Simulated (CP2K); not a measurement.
# TiPd (Pm-3m) in CP2K: settings compared

The runs below take TiPd through band structure, with PBEsol, LDA.

Program: CP2K 2026.2. These are calculated values, not measurements. Logs are shortened: lines on timing, memory, paths and dates and some standing lists are left out, and cuts for length are marked.

## 1. The structure

The structure is cubic, space group Pm-3m (No. 221). The conventional cell has a = 3.180 Å, b = 3.180 Å, c = 3.180 Å, α = 90.00°, β = 90.00°, γ = 90.00°. Pd (site symmetry m-3m) has 8 Ti at 2.75 Å as nearest neighbours. Ti (site symmetry m-3m) is surrounded by 8 Pd at 2.75 Å.

## 2. Band structure, PBEsol

Contents of tipd_bands.inp:

```
&GLOBAL
  PROJECT tipd_bands
  RUN_TYPE ENERGY_FORCE
  PRINT_LEVEL LOW
&END GLOBAL
&FORCE_EVAL
  METHOD QS
  STRESS_TENSOR ANALYTICAL
  &DFT
    BASIS_SET_FILE_NAME BASIS_MOLOPT_UZH
    POTENTIAL_FILE_NAME POTENTIAL_UZH
    &MGRID
      CUTOFF 500
      REL_CUTOFF 60
      NGRIDS 4
    &END MGRID
    &QS
      METHOD GPW
      EPS_DEFAULT 1.0E-9
    &END QS
    &KPOINTS
      SCHEME MONKHORST-PACK 8 8 8
      GAMMA_CENTERED T
      SYMMETRY T
      SYMMETRY_BACKEND SPGLIB
    &END KPOINTS
    &SCF
      SCF_GUESS ATOMIC
      EPS_SCF 1.0E-6
      MAX_SCF 100
      ADDED_MOS 16
      CHOLESKY OFF
      EPS_EIGVAL 1.0E-7
      &DIAGONALIZATION ON
        ALGORITHM STANDARD
      &END DIAGONALIZATION
      &MIXING ON
        METHOD BROYDEN_MIXING
        ALPHA 0.4
        BETA 1.5
        NBUFFER 8
      &END MIXING
      &SMEAR ON
        METHOD FERMI_DIRAC
        ELECTRONIC_TEMPERATURE [K] 1160.452
      &END SMEAR
    &END SCF
    &XC
      &XC_FUNCTIONAL
        &GGA_X_PBE_SOL
        &END GGA_X_PBE_SOL
        &GGA_C_PBE_SOL
        &END GGA_C_PBE_SOL
      &END XC_FUNCTIONAL
    &END XC
    &PRINT
      &KPOINTS ON
      &END KPOINTS
      &MULLIKEN ON
      &END MULLIKEN
      &MO ON
        ENERGIES T
        OCCUPATION_NUMBERS T
        &EACH
          QS_SCF 0
        &END EACH
        ADD_LAST NUMERIC
      &END MO
      &BAND_STRUCTURE
        FILE_NAME bands.bs
        ADDED_MOS 4
        &KPOINT_SET
          UNITS B_VECTOR
          NPOINTS 6
          SPECIAL_POINT GAMMA 0.00000000 0.00000000 0.00000000
          SPECIAL_POINT X 0.00000000 0.50000000 0.00000000
          SPECIAL_POINT M 0.50000000 0.50000000 0.00000000
          SPECIAL_POINT GAMMA 0.00000000 0.00000000 0.00000000
          SPECIAL_POINT R 0.50000000 0.50000000 0.50000000
          SPECIAL_POINT X 0.00000000 0.50000000 0.00000000
        &END KPOINT_SET
        &KPOINT_SET
          UNITS B_VECTOR
          NPOINTS 6
          SPECIAL_POINT M 0.50000000 0.50000000 0.00000000
          SPECIAL_POINT R 0.50000000 0.50000000 0.50000000
        &END KPOINT_SET
      &END BAND_STRUCTURE
    &END PRINT
  &END DFT
  &SUBSYS
    &CELL
      A 3.1800000000 0.0000000000 0.0000000000
      B 0.0000000000 3.1800000000 0.0000000000
      C 0.0000000000 0.0000000000 3.1800000000
      PERIODIC XYZ
    &END CELL
    &COORD
      Pd  0.0000000000 0.0000000000 0.0000000000
      Ti  1.5900000000 1.5900000000 1.5900000000
    &END COORD
    &KIND Pd
      BASIS_SET TZVP-MOLOPT-PBE-GTH-q18
      POTENTIAL GTH-PBE-q18
    &END KIND
    &KIND Ti
      BASIS_SET TZVP-MOLOPT-PBE-GTH-q12
      POTENTIAL GTH-PBE-q12
    &END KIND
    &PRINT
      &ATOMIC_COORDINATES ON
      &END ATOMIC_COORDINATES
      &CELL ON
      &END CELL
    &END PRINT
  &END SUBSYS
  &PRINT
    &FORCES ON
    &END FORCES
    &STRESS_TENSOR ON
    &END STRESS_TENSOR
  &END PRINT
&END FORCE_EVAL
```

Potentials or basis: POTENTIAL_UZH Pd GTH-PBE-q18, Ti GTH-PBE-q12; TZVP-MOLOPT-PBE-GTH basis.

On the command line:

```
OMP_NUM_THREADS=1 cp2k.psmp -i tipd_bands.inp -o tipd_bands.out
```

tipd_bands.out:

```text

 CP2K| version string:                                       CP2K version 2026.2
 CP2K| Input file name                                            tipd_bands.inp

 GLOBAL| Force Environment number                                              1
 GLOBAL| Basis set file name                                    BASIS_MOLOPT_UZH
 GLOBAL| Potential file name                                       POTENTIAL_UZH
 GLOBAL| MM Potential file name                                     MM_POTENTIAL
 GLOBAL| Coordinate file name                                      __STD_INPUT__
 GLOBAL| Method name                                                        CP2K
 GLOBAL| Project name                                                 tipd_bands
 GLOBAL| Run type                                                   ENERGY_FORCE
 GLOBAL| FFT library                                                       FFTW3
 GLOBAL| Diagonalization library                                       ScaLAPACK
 GLOBAL| Cholesky decomposition library                                ScaLAPACK
 GLOBAL| DGEMM library                                                      BLAS
 GLOBAL| Direct generalized diagonalization requested                          F
 GLOBAL| Matrix multiplication library                                 ScaLAPACK
 GLOBAL| Global print level                                                  LOW
 GLOBAL| Total number of message passing processes                             1
 GLOBAL| Number of threads for this process                                    1
 GLOBAL| CPU model name                                                  UNKNOWN

 CELL| Volume [angstrom^3]:                                            32.157432
 CELL| Vector a [angstrom]:       3.180     0.000     0.000   |a| =     3.180000
 CELL| Vector b [angstrom]:       0.000     3.180     0.000   |b| =     3.180000
 CELL| Vector c [angstrom]:       0.000     0.000     3.180   |c| =     3.180000
 CELL| Angle (b,c), alpha [degree]:                                    90.000000
 CELL| Angle (a,c), beta  [degree]:                                    90.000000
 CELL| Angle (a,b), gamma [degree]:                                    90.000000
 CELL| Numerically orthorhombic:                                             YES
 CELL| Periodicity                                                           XYZ

 CELL_REF| Volume [angstrom^3]:                                        32.157432
 CELL_REF| Vector a [angstrom     3.180     0.000     0.000   |a| =     3.180000
 CELL_REF| Vector b [angstrom     0.000     3.180     0.000   |b| =     3.180000
 CELL_REF| Vector c [angstrom     0.000     0.000     3.180   |c| =     3.180000
 CELL_REF| Angle (b,c), alpha [degree]:                                90.000000
 CELL_REF| Angle (a,c), beta  [degree]:                                90.000000
 CELL_REF| Angle (a,b), gamma [degree]:                                90.000000
 CELL_REF| Numerically orthorhombic:                                         YES
 CELL_REF| Periodicity                                                       XYZ

 GENERATE|  Preliminary Number of Bonds generated:                             0
 GENERATE|  Achieved consistency in connectivity generation.

 *******************************************************************************
 *******************************************************************************
 **            Copyright (C) by CP2K developers group (2000-2026)             **
 *******************************************************************************

 TOTAL NUMBERS AND MAXIMUM NUMBERS

  Total number of            - Atomic kinds:                                   2
                             - Atoms:                                          2
                             - Shell sets:                                     2
                             - Shells:                                        22
                             - Primitive Cartesian functions:                 13
                             - Cartesian basis functions:                     82
                             - Spherical basis functions:                     70

  Maximum angular momentum of- Orbital basis functions:                        3
                             - Local part of the GTH pseudopotential:          2
                             - Non-local part of the GTH pseudopotential:      4

 MODULE QUICKSTEP: ATOMIC COORDINATES IN ANGSTROM

   Atom Kind Element         X             Y             Z       Z(eff)     Mass
      1    1 Pd   46      0.000000      0.000000      0.000000  18.0000 106.4200
      2    2 Ti   22      1.590000      1.590000      1.590000  12.0000  47.8670

 SCF PARAMETERS         Density guess:                                    ATOMIC
[... 36 lines left out ...]
 BRILLOUIN|     1           0.01562       -0.37500       -0.37500       -0.37500
 BRILLOUIN|     2           0.04688       -0.37500       -0.37500       -0.25000
 BRILLOUIN|     3           0.04688       -0.37500       -0.37500       -0.12500
 BRILLOUIN|     4           0.02344       -0.37500       -0.37500        0.00000
 BRILLOUIN|     5           0.02344       -0.37500       -0.37500        0.50000
 BRILLOUIN|     6           0.04688       -0.37500       -0.25000       -0.25000
[... 27 lines left out ...]
 BRILLOUIN|    34           0.00586        0.00000        0.50000        0.50000
 BRILLOUIN|    35           0.00195        0.50000        0.50000        0.50000
 *******************************************************************************

 Extrapolation method: initial_guess

 Number of electrons:                                                         30
 Number of occupied orbitals:                                                 15
 Number of molecular orbitals:                                                31

 Number of orbital functions:                                                 70
 Number of independent orbital functions:                                     70

 SCF WAVEFUNCTION OPTIMIZATION

  Step     Update method      Time    Convergence         Total energy    Change
  ------------------------------------------------------------------------------
     1 NoMix/Diag. 0.40E+00    4.7     1.07494039      -185.0999392816 -1.85E+02
     2 Broy./Diag. 0.40E+00    3.6     1.05191285      -189.6502671942 -4.55E+00
     3 Broy./Diag. 0.40E+00    3.6     0.24237604      -185.1421760026  4.51E+00
     4 Broy./Diag. 0.40E+00    3.6     0.33434347      -184.9821080665  1.60E-01
     5 Broy./Diag. 0.40E+00    3.6     0.16263095      -184.7574368990  2.25E-01
     6 Broy./Diag. 0.40E+00    3.6     0.02035090      -184.4798230565  2.78E-01
     7 Broy./Diag. 0.40E+00    3.6     0.02837963      -184.5083027246 -2.85E-02
     8 Broy./Diag. 0.40E+00    3.6     0.00067577      -184.5266548562 -1.84E-02
     9 Broy./Diag. 0.40E+00    3.6     0.00117124      -184.5220220641  4.63E-03
    10 Broy./Diag. 0.40E+00    3.6     0.00006200      -184.5225918695 -5.70E-04
    11 Broy./Diag. 0.40E+00    3.6     0.00009575      -184.5227141386 -1.22E-04
    12 Broy./Diag. 0.40E+00    3.5     0.00000184      -184.5227266236 -1.25E-05
    13 Broy./Diag. 0.40E+00    3.6     0.00000291      -184.5227345621 -7.94E-06
    14 Broy./Diag. 0.40E+00    3.5     0.00000016      -184.5227340686  4.93E-07

  *** SCF run converged in    14 steps ***

  Electronic density on regular grids:        -29.9999999991        0.0000000009
  Core density on regular grids:               29.9999999893       -0.0000000107
  Total charge density on r-space grids:       -0.0000000098
  Total charge density g-space grids:          -0.0000000098

  Overlap energy of the core charge distribution:               0.00000000000000
  Self energy of the core charge distribution:               -327.78386994780857
  Core Hamiltonian energy:                                     79.74270025271953
  Hartree energy:                                              83.15240952782229
  Exchange-correlation energy:                                -19.63001980058569
  Electronic entropic energy:                                  -0.00395410160514
  Fermi energy:                                                 0.48668580357614

  Total energy:                                              -184.52273406864532
  Total energy (extrapolated to T->0):                       -184.52075701784275

 MO| EIGENVALUES AND OCCUPATION NUMBERS FOR K POINT 1
 MO|
 MO|  Index      Eigenvalue [a.u.]        Eigenvalue [eV]             Occupation
 MO|      1              -2.632809             -71.642380               2.000000
 MO|      2              -1.618213             -44.033813               2.000000
 MO|      3              -1.378781             -37.518545               2.000000
 MO|      4              -1.378772             -37.518303               2.000000
 MO|      5              -1.378772             -37.518303               2.000000
 MO|      6              -0.748632             -20.371299               2.000000
[... 504 lines left out ...]
 MO|     30               1.368470              37.237974               0.000000
 MO|     31               1.437764              39.123543               0.000000
 MO| Sum:                                                              29.953191
 MO| E(Fermi):            0.486686 a.u.         13.243394 eV

 [... the levels of further k-points ...]

 !-----------------------------------------------------------------------------!
                     Mulliken Population Analysis

 #  Atom  Element  Kind  Atomic population                           Net charge
       1     Pd       1         18.127009                             -0.127009
       2     Ti       2         11.872991                              0.127009
 # Total charge                             30.000000                  0.000000

 !-----------------------------------------------------------------------------!

 KPOINTS| Band Structure Calculation
 KPOINTS| Number of k-point sets                                               2
 KPOINTS| Number of added MOs/bands                                            4
 KPOINTS| Number of k-points in set    1                                      31
 KPOINTS| In units of b-vector [2pi/Bohr]
 KPOINTS| Special point     1       GAMMA     0.000000     0.000000     0.000000
 KPOINTS| Special point     2           X     0.000000     0.500000     0.000000
 KPOINTS| Special point     3           M     0.500000     0.500000     0.000000
 KPOINTS| Special point     4       GAMMA     0.000000     0.000000     0.000000
 KPOINTS| Special point     5           R     0.500000     0.500000     0.500000
 KPOINTS| Special point     6           X     0.000000     0.500000     0.000000
 KPOINTS| Number of k-points in set    2                                       7
 KPOINTS| In units of b-vector [2pi/Bohr]
 KPOINTS| Special point     1           M     0.500000     0.500000     0.000000
 KPOINTS| Special point     2           R     0.500000     0.500000     0.500000

 ENERGY| Total FORCE_EVAL ( QS ) energy [hartree]           -184.522734384988013

 FORCES| Atomic forces [hartree/bohr]
 FORCES|   Atom     x               y               z               |f|
 FORCES|      1 -1.46275806E-09 -1.46276101E-09 -1.46289488E-09   2.53365198E-09
 FORCES|      2 -2.47701848E-11 -2.47946480E-11 -2.46532279E-11   4.28499507E-11
 FORCES| Sum    -1.48752824E-09 -1.48755566E-09 -1.48754810E-09
 FORCES| Total atomic force                                       2.57650179E-09

 STRESS| Analytical stress tensor [bar]
 STRESS|                        x                   y                   z
 STRESS|      x       -5.99090272221E+04  -5.25596400825E-04  -5.23848804561E-04
 STRESS|      y       -5.25596400825E-04  -5.99090269532E+04  -5.24451587828E-04
 STRESS|      z       -5.23848804561E-04  -5.24451587828E-04  -5.99089904264E+04
 STRESS| 1/3 Trace                                            -5.99090148672E+04
 STRESS| Determinant                                          -2.15018849906E+14

 STRESS| Eigenvectors and eigenvalues of the analytical stress tensor [bar]
 STRESS|                        1                   2                   3
 STRESS| Eigenvalues  -5.99090276447E+04  -5.99090265454E+04  -5.99089904116E+04
 STRESS|      x           0.789722014555     -0.613304495993     -0.014026222628
 STRESS|      y           0.613146692923      0.789842374811     -0.014147646822
 STRESS|      z           0.019755320394      0.002572576131      0.999801534890
```

Wall time 62 s (1 thread of Arm Neoverse V2, shared host); peak memory 0.35 GiB.

Results:

| Quantity | Value |
| --- | --- |
| Free energy | -5021.1190 eV |
| Pressure | -6.0 GPa |
| Band gap on the k mesh | none (metal or under the smearing width) |
| Mulliken charges | Pd -0.13; Ti +0.13 e |

Levels at the corners of the path, in eV from the Fermi level:
| point | band 13 | band 14 | band 15 | band 16 | band 17 | band 18 |
| --- | --- | --- | --- | --- | --- | --- |
| Γ | -2.98 | -2.98 | 0.49 | 0.49 | 2.17 | 2.17 |
| X | -3.29 | -2.59 | -0.85 | -0.54 | 0.37 | 0.37 |
| M | -1.87 | -0.70 | 0.44 | 0.44 | 0.91 | 2.21 |
| Γ | -2.98 | -2.98 | 0.49 | 0.49 | 2.17 | 2.17 |
| R | -1.83 | -1.71 | -1.71 | -1.71 | 2.36 | 2.36 |
| X | -3.29 | -2.59 | -0.85 | -0.54 | 0.37 | 0.37 |
| M | -1.87 | -0.70 | 0.44 | 0.44 | 0.91 | 2.21 |
| R | -1.83 | -1.71 | -1.71 | -1.71 | 2.36 | 2.36 |

Caveat: Mulliken charges move with the basis; the potentials were made for another functional, which shifts forces and pressure; the basis of atomic orbitals isn't converged, which shifts pressures, moduli and gaps.

(Part 1 of 2 ends here.)
